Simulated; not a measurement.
**Elastic constants of CaH₂Pd: input and output**

Computed with DFT LDA, scalar-relativistic, plane waves, PAW.

Launched with:
```bash
dft run input.yaml --threads 1 --pin off --max-ram 3072MiB --backend cpu --events-out ev --progress --plain --runs-dir out
```

Input (bare energies are in eV):
```yaml
crystal:
  lattice:
    - [3.6445471087, 0.0, 0.0]
    - [0.0, 3.6445471087, 0.0]
    - [0.0, 0.0, 3.4064775131]
  atoms:
    - { symbol: Ca, position: [0.5, 0.5, 0.5] }
    - { symbol: H, position: [0.5, 0.0, 0.0] }
    - { symbol: H, position: [0.0, 0.5, 0.0] }
    - { symbol: Pd, position: [0.0, 0.0, 0.0] }
basis:
  ecutwfc: 420
kpoints:
  mp_grid: { grid: [12, 12, 12] }
hamiltonian:
  xc: lda
scf:
  occupations: { method: fermi_dirac, width: 0.15 }
output:
  forces: true
  stress: true
  eigenvalues: true
elastic:
  mode: relaxed_ion
  amplitude: 0.005
  stencil: two_point
```

From the output:
```
--- Elastic constants: 4 strain directions × 2 members + reference (group order 16) ---
  dense FFT box of the reference and of every strained cell: 25×25×24
  strains applied: 11, 33, 23, 12; error gains: componentwise 1.00 (the most a stress slope's error grows in a printed constant), spectral 1.41 (1 for all six strains in a standard setting)
  C = ∂σ_k/∂η_j (tension-positive GPa; Voigt order 11 22 33 23 13 12):
       186.627     88.375     54.870      0.000      0.000     -0.000
        88.375    186.627     54.870      0.000      0.000     -0.000
        54.867     54.867     98.362      0.000      0.000     -0.000
         0.000      0.000      0.000     38.912      0.000      0.000
         0.000      0.000      0.000      0.000     38.912      0.000
        -0.000      0.000      0.000      0.000      0.000     38.736
  reference stress σ⁰ (GPa):      0.001      0.001     -0.007     -0.000     -0.000     -0.000
  C* (energy form; C + prestress term) asymmetry max|C*_kj − C*_jk| = 1.146e-2 GPa — a small one proves nothing (zero by symmetry where the batch's group is 432, −43m or m−3m); a large one is finite-difference/SCF noise where every solve ...
  moduli (Voigt/Reuss/Hill, GPa): K = 96.43/83.36/89.90   G = 41.55/39.97/40.76   E = 106.22   ν = 0.303
  mechanically stable: yes (min eigenvalue of sym C = 38.74 GPa)
  strain η (Voigt 11):  stress-route row diagonal C_11 = 186.63 GPa, energy-path curvature d²(F+E_count+ΔE)/dδ²/Ω₀ = 186.59 GPa
         δ    σ_11 (GPa) F (eV) n_scf n_hpsi n_pw
    -5.000e-3      -0.9477       -8651.0875784      10  139296    892   relax 0 steps, max|allowed force component| 4.61e-30 eV/Å
     5.000e-3       0.9186       -8651.0875925       8  113847    920   relax 0 steps, max|allowed force component| 4.93e-30 eV/Å
  strain η (Voigt 33):  stress-route row diagonal C_33 = 98.36 GPa, energy-path curvature d²(F+E_count+ΔE)/dδ²/Ω₀ = 98.35 GPa
         δ    σ_33 (GPa) F (eV) n_scf n_hpsi n_pw
    -5.000e-3      -0.5068       -8651.0878815      10   78868    896   relax 0 steps, max|allowed force component| 1.25e-28 eV/Å
     5.000e-3       0.4768       -8651.0879153       7   61782    928   relax 0 steps, max|allowed force component| 1.23e-28 eV/Å
  strain η (Voigt 23):  stress-route row diagonal C_44 = 38.91 GPa, energy-path curvature d²(F+E_count+ΔE)/dδ²/Ω₀ = 38.92 GPa
         δ    σ_23 (GPa) F (eV) n_scf n_hpsi n_pw
    -5.000e-3      -0.1946       -8651.0881075       9  190454    904   relax 0 steps, max|allowed force component| 7.83e-29 eV/Å
     5.000e-3       0.1946       -8651.0881075       7  166705    904   relax 0 steps, max|allowed force component| 9.83e-29 eV/Å
  strain η (Voigt 12):  stress-route row diagonal C_66 = 38.74 GPa, energy-path curvature d²(F+E_count+ΔE)/dδ²/Ω₀ = 38.73 GPa
         δ    σ_12 (GPa) F (eV) n_scf n_hpsi n_pw
    -5.000e-3      -0.1937       -8651.0881064       9  109419    904   relax 0 steps, max|allowed force component| 2.39e-29 eV/Å
     5.000e-3       0.1937       -8651.0881064       7   93399    904   relax 0 steps, max|allowed force component| 1.96e-29 eV/Å
```

The run took 2.5 min on 1 thread of Arm Neoverse V1, on a shared host, peak memory 0.64 GiB.

In a metal, frequencies and elastic constants depend on the k mesh and the smearing, soft modes and shear constants most.